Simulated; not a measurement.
## What DFT gives for SrBiIO2

```xyz
10
Lattice="5.8475 0.0000 0.0000 2.9238 -6.7386 0.0000 0.0000 0.0000 -5.7121" Properties=species:S:1:pos:R:3 pbc="T T T"
I     5.8475   -3.4434   -4.2841
I     2.9238   -3.2952   -1.4280
O     1.4443    0.0000    0.0000
O     4.4032    0.0000   -2.8560
O     4.4032    0.0000    0.0000
O     1.4443    0.0000   -2.8560
Sr    2.9238   -1.2803   -4.2841
Sr    5.8475   -5.4583   -1.4280
Bi    2.9238   -5.7427   -4.2841
Bi    5.8475   -0.9960   -1.4280
```

Single point with PBE, no spin polarisation. Cutoff 420 eV, PAW datasets, 5×5×5 Γ-centred k mesh, gaussian filling (width 0.0127 eV).

Q: Metal or insulator? Give the gap.

A: The gap is 2.84 eV, indirect (the least direct gap found is 3.17 eV).

Q: Which orbitals make up the band edges?

A: Within 0.7 eV of the edges, the states project mainly on I p (45 %) and O p (43 %) below the gap and on Bi p (51 %) and O p (15 %) above it.

Q: Describe some of the short contacts.

A: O–Bi at 2.26 Å: least valence density 0.53 e/Å³ and ELF 0.26 there. O–Sr at 2.42 Å: least valence density 0.30 e/Å³ and ELF 0.12 there, a closed-shell (ionic or weak) contact. I–Sr at 3.50 Å: least valence density 0.08 e/Å³ and ELF 0.07 there, a closed-shell (ionic or weak) contact. Both are smooth PAW fields, read partly inside the augmentation spheres.

Q: Where is the largest force?

A: The largest is on O3 (and as large on other atoms): 1.05 eV/Å, components (-1.05, 0.00, 0.00). It makes 50° with the line to a nearest neighbour, Bi10 at 2.26 Å.

Q: What is the formation energy?

A: -1.80 eV an atom against the elements' usual phases (free molecules for gases, crystals otherwise, with no correction for O₂ or N₂), so it is bound against them; other compounds may still compete. Relaxing would lower it.

Origin: a database entry at a rescaled volume. Caveats: no spin-orbit coupling, which can shift this gap by tenths of an eV.

The run behind this (10 atoms in its input) took 1.8 min of wall time on one thread (processor not recorded). Launch command: `dft run input.yaml --threads 1 --pin off --max-ram 2560MiB --backend cpu --events-out ev --progress --plain --runs-dir out`. The program was a development build.
